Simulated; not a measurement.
# Hf2Cu: levels along high-symmetry lines

```
Hf Cu
1.0
    -1.58475    1.58475    5.56665
     1.58475   -1.58475    5.56665
     1.58475    1.58475   -5.56665
Hf Cu
2 1
Direct
  0.34000 0.34000 0.00000
  0.66000 0.66000 0.00000
  0.00000 0.00000 0.00000
```

Atoms are numbered in the order listed.

The cell is COD entry 1524980, as deposited and not checked against the literature; nothing was relaxed.

Spin polarisation is left out, and whether a magnetic state lies lower isn't shown here.

Spin–orbit coupling is left out, though it moves levels of the heavy atoms by tenths of an eV or more.

All numbers below come from DFT, PBE, all-electron LAPW, scalar-relativistic.

The runs use a Γ-centred 16×16×16 k mesh, Fermi–Dirac smearing of 0.03 eV, basis error target 1 meV/atom, no spin polarisation.

Points in fractions of the reciprocal vectors of this cell: Γ (0, 0, 0), X (0, 0, 0.5), P (0.25, 0.25, 0.25), N (0, 0.5, 0), M (0.5, 0.5, -0.5), S (0.27, 0.73, -0.27), S0 (-0.27, 0.27, 0.27). The path joins them by straight lines in the order Γ–X–P–N–Γ–M–S–S0–Γ; legs that retrace an earlier one aren't tabulated. Energies are in eV from the Fermi level.

(1) Metal or insulator at this level of theory?

(2) Tabulate bands 43 to 48, counted from the lowest band of the run, along the path.

Answers

(1) No gap opens: metallic or semimetallic.

(2) 
```json
{"k (1/Å)": "0.00", "point": "Γ", "band 43": "-2.99", "band 44": "-1.89", "band 45": "-1.06", "band 46": "0.76", "band 47": "2.26", "band 48": "2.26"}
{"k (1/Å)": "0.20", "point": "", "band 43": "-3.02", "band 44": "-1.74", "band 45": "-1.15", "band 46": "0.75", "band 47": "1.82", "band 48": "2.15"}
{"k (1/Å)": "0.40", "point": "", "band 43": "-2.70", "band 44": "-1.37", "band 45": "-1.37", "band 46": "0.70", "band 47": "1.30", "band 48": "1.70"}
{"k (1/Å)": "0.60", "point": "", "band 43": "-2.00", "band 44": "-1.61", "band 45": "-0.97", "band 46": "0.49", "band 47": "0.93", "band 48": "1.26"}
{"k (1/Å)": "0.80", "point": "", "band 43": "-1.64", "band 44": "-1.60", "band 45": "-0.75", "band 46": "0.10", "band 47": "0.59", "band 48": "1.00"}
{"k (1/Å)": "1.00", "point": "", "band 43": "-1.99", "band 44": "-1.51", "band 45": "-0.74", "band 46": "-0.38", "band 47": "0.21", "band 48": "1.95"}
{"k (1/Å)": "1.20", "point": "", "band 43": "-2.51", "band 44": "-1.69", "band 45": "-0.80", "band 46": "-0.80", "band 47": "0.70", "band 48": "2.12"}
{"k (1/Å)": "1.40", "point": "X", "band 43": "-2.23", "band 44": "-2.02", "band 45": "-0.99", "band 46": "-0.82", "band 47": "1.32", "band 48": "1.86"}
{"k (1/Å)": "1.44", "point": "", "band 43": "-2.22", "band 44": "-2.02", "band 45": "-1.09", "band 46": "-0.72", "band 47": "1.29", "band 48": "1.88"}
{"k (1/Å)": "1.48", "point": "", "band 43": "-2.20", "band 44": "-2.02", "band 45": "-1.24", "band 46": "-0.55", "band 47": "1.21", "band 48": "1.93"}
{"k (1/Å)": "1.52", "point": "", "band 43": "-2.16", "band 44": "-2.02", "band 45": "-1.38", "band 46": "-0.36", "band 47": "1.09", "band 48": "2.00"}
{"k (1/Å)": "1.56", "point": "", "band 43": "-2.11", "band 44": "-2.02", "band 45": "-1.52", "band 46": "-0.18", "band 47": "0.95", "band 48": "2.10"}
{"k (1/Å)": "1.60", "point": "", "band 43": "-2.04", "band 44": "-2.02", "band 45": "-1.65", "band 46": "0.02", "band 47": "0.78", "band 48": "2.21"}
{"k (1/Å)": "1.64", "point": "", "band 43": "-2.03", "band 44": "-1.96", "band 45": "-1.76", "band 46": "0.21", "band 47": "0.59", "band 48": "2.30"}
{"k (1/Å)": "1.68", "point": "P", "band 43": "-2.03", "band 44": "-1.87", "band 45": "-1.87", "band 46": "0.40", "band 47": "0.40", "band 48": "2.34"}
{"k (1/Å)": "1.83", "point": "", "band 43": "-2.17", "band 44": "-1.79", "band 45": "-1.73", "band 46": "0.10", "band 47": "0.42", "band 48": "2.45"}
{"k (1/Å)": "1.97", "point": "", "band 43": "-2.27", "band 44": "-1.62", "band 45": "-1.55", "band 46": "-0.54", "band 47": "0.45", "band 48": "2.47"}
{"k (1/Å)": "2.11", "point": "", "band 43": "-2.30", "band 44": "-1.57", "band 45": "-1.21", "band 46": "-1.09", "band 47": "0.49", "band 48": "2.12"}
{"k (1/Å)": "2.25", "point": "", "band 43": "-2.29", "band 44": "-1.59", "band 45": "-1.24", "band 46": "-0.73", "band 47": "0.51", "band 48": "1.61"}
{"k (1/Å)": "2.39", "point": "", "band 43": "-2.29", "band 44": "-1.64", "band 45": "-1.02", "band 46": "-0.27", "band 47": "0.61", "band 48": "1.19"}
{"k (1/Å)": "2.53", "point": "", "band 43": "-2.28", "band 44": "-1.69", "band 45": "-0.79", "band 46": "0.12", "band 47": "0.84", "band 48": "0.99"}
{"k (1/Å)": "2.68", "point": "N", "band 43": "-2.28", "band 44": "-1.71", "band 45": "-0.71", "band 46": "0.29", "band 47": "0.96", "band 48": "1.04"}
{"k (1/Å)": "2.82", "point": "", "band 43": "-2.27", "band 44": "-1.73", "band 45": "-0.58", "band 46": "0.20", "band 47": "0.94", "band 48": "1.22"}
{"k (1/Å)": "2.97", "point": "", "band 43": "-2.33", "band 44": "-1.68", "band 45": "-0.58", "band 46": "0.26", "band 47": "0.99", "band 48": "1.42"}
{"k (1/Å)": "3.12", "point": "", "band 43": "-2.52", "band 44": "-1.56", "band 45": "-0.88", "band 46": "0.54", "band 47": "1.09", "band 48": "1.53"}
{"k (1/Å)": "3.26", "point": "", "band 43": "-2.78", "band 44": "-1.42", "band 45": "-1.23", "band 46": "0.74", "band 47": "1.24", "band 48": "1.69"}
{"k (1/Å)": "3.41", "point": "", "band 43": "-3.02", "band 44": "-1.59", "band 45": "-1.22", "band 46": "0.77", "band 47": "1.54", "band 48": "2.07"}
{"k (1/Å)": "3.56", "point": "", "band 43": "-3.01", "band 44": "-1.81", "band 45": "-1.10", "band 46": "0.76", "band 47": "1.96", "band 48": "2.22"}
{"k (1/Å)": "3.71", "point": "Γ", "band 43": "-2.99", "band 44": "-1.89", "band 45": "-1.06", "band 46": "0.76", "band 47": "2.26", "band 48": "2.26"}
{"k (1/Å)": "3.79", "point": "", "band 43": "-2.99", "band 44": "-1.87", "band 45": "-1.06", "band 46": "0.75", "band 47": "2.18", "band 48": "2.18"}
{"k (1/Å)": "3.87", "point": "", "band 43": "-2.99", "band 44": "-1.82", "band 45": "-1.05", "band 46": "0.73", "band 47": "2.02", "band 48": "2.02"}
{"k (1/Å)": "3.95", "point": "", "band 43": "-2.99", "band 44": "-1.75", "band 45": "-1.03", "band 46": "0.70", "band 47": "1.84", "band 48": "1.84"}
{"k (1/Å)": "4.03", "point": "", "band 43": "-2.99", "band 44": "-1.67", "band 45": "-1.03", "band 46": "0.66", "band 47": "1.68", "band 48": "1.68"}
{"k (1/Å)": "4.11", "point": "", "band 43": "-2.99", "band 44": "-1.60", "band 45": "-1.02", "band 46": "0.62", "band 47": "1.56", "band 48": "1.56"}
{"k (1/Å)": "4.19", "point": "", "band 43": "-2.99", "band 44": "-1.55", "band 45": "-1.01", "band 46": "0.60", "band 47": "1.49", "band 48": "1.49"}
{"k (1/Å)": "4.27", "point": "M", "band 43": "-2.99", "band 44": "-1.53", "band 45": "-1.01", "band 46": "0.59", "band 47": "1.46", "band 48": "1.46"}
{"k (1/Å)": "4.40", "point": "", "band 43": "-3.00", "band 44": "-1.50", "band 45": "-0.99", "band 46": "0.65", "band 47": "1.41", "band 48": "1.51"}
{"k (1/Å)": "4.53", "point": "", "band 43": "-3.05", "band 44": "-1.42", "band 45": "-0.92", "band 46": "0.79", "band 47": "1.24", "band 48": "1.63"}
{"k (1/Å)": "4.66", "point": "", "band 43": "-3.09", "band 44": "-1.30", "band 45": "-0.80", "band 46": "0.89", "band 47": "0.96", "band 48": "1.79"}
{"k (1/Å)": "4.79", "point": "", "band 43": "-2.96", "band 44": "-1.19", "band 45": "-0.67", "band 46": "0.58", "band 47": "0.73", "band 48": "1.86"}
{"k (1/Å)": "4.92", "point": "", "band 43": "-2.70", "band 44": "-1.19", "band 45": "-0.64", "band 46": "0.28", "band 47": "0.39", "band 48": "1.75"}
{"k (1/Å)": "5.05", "point": "", "band 43": "-2.35", "band 44": "-1.56", "band 45": "-0.58", "band 46": "0.09", "band 47": "0.32", "band 48": "1.54"}
{"k (1/Å)": "5.18", "point": "S", "band 43": "-2.04", "band 44": "-2.04", "band 45": "-0.38", "band 46": "-0.07", "band 47": "0.54", "band 48": "1.37"}
{"k (1/Å)": "5.26", "point": "", "band 43": "-2.17", "band 44": "-1.91", "band 45": "-0.47", "band 46": "0.05", "band 47": "0.60", "band 48": "1.35"}
{"k (1/Å)": "5.35", "point": "", "band 43": "-2.24", "band 44": "-1.79", "band 45": "-0.61", "band 46": "0.21", "band 47": "0.72", "band 48": "1.27"}
{"k (1/Å)": "5.43", "point": "", "band 43": "-2.28", "band 44": "-1.72", "band 45": "-0.69", "band 46": "0.28", "band 47": "0.89", "band 48": "1.11"}
{"k (1/Å)": "5.52", "point": "", "band 43": "-2.28", "band 44": "-1.72", "band 45": "-0.69", "band 46": "0.28", "band 47": "0.89", "band 48": "1.11"}
{"k (1/Å)": "5.60", "point": "", "band 43": "-2.24", "band 44": "-1.79", "band 45": "-0.61", "band 46": "0.21", "band 47": "0.72", "band 48": "1.27"}
{"k (1/Å)": "5.68", "point": "", "band 43": "-2.17", "band 44": "-1.91", "band 45": "-0.47", "band 46": "0.05", "band 47": "0.60", "band 48": "1.35"}
{"k (1/Å)": "5.77", "point": "S0", "band 43": "-2.04", "band 44": "-2.04", "band 45": "-0.38", "band 46": "-0.07", "band 47": "0.54", "band 48": "1.37"}
{"k (1/Å)": "5.92", "point": "", "band 43": "-2.26", "band 44": "-1.88", "band 45": "-0.21", "band 46": "-0.05", "band 47": "0.87", "band 48": "1.25"}
{"k (1/Å)": "6.07", "point": "", "band 43": "-2.18", "band 44": "-1.93", "band 45": "-0.49", "band 46": "0.34", "band 47": "1.17", "band 48": "1.18"}
{"k (1/Å)": "6.23", "point": "", "band 43": "-2.17", "band 44": "-1.93", "band 45": "-0.85", "band 46": "0.69", "band 47": "1.08", "band 48": "1.39"}
{"k (1/Å)": "6.38", "point": "", "band 43": "-2.57", "band 44": "-1.60", "band 45": "-1.22", "band 46": "0.83", "band 47": "1.13", "band 48": "1.63"}
{"k (1/Å)": "6.53", "point": "", "band 43": "-2.96", "band 44": "-1.56", "band 45": "-1.29", "band 46": "0.79", "band 47": "1.45", "band 48": "2.03"}
{"k (1/Å)": "6.69", "point": "", "band 43": "-3.01", "band 44": "-1.80", "band 45": "-1.11", "band 46": "0.76", "band 47": "1.93", "band 48": "2.23"}
{"k (1/Å)": "6.84", "point": "Γ", "band 43": "-2.99", "band 44": "-1.89", "band 45": "-1.06", "band 46": "0.76", "band 47": "2.26", "band 48": "2.26"}
```

Timing: the run behind this (3 atoms in its input) took 6.7 min (wall time) on one thread of Arm Neoverse V2, with a peak memory of 2 GiB. Command: `dft run input.yaml --threads 1 --pin off --max-ram 4096MiB --backend cpu --events-out ev --progress --plain --runs-dir out`. The host was shared, so the time is rough. The program was a development build.
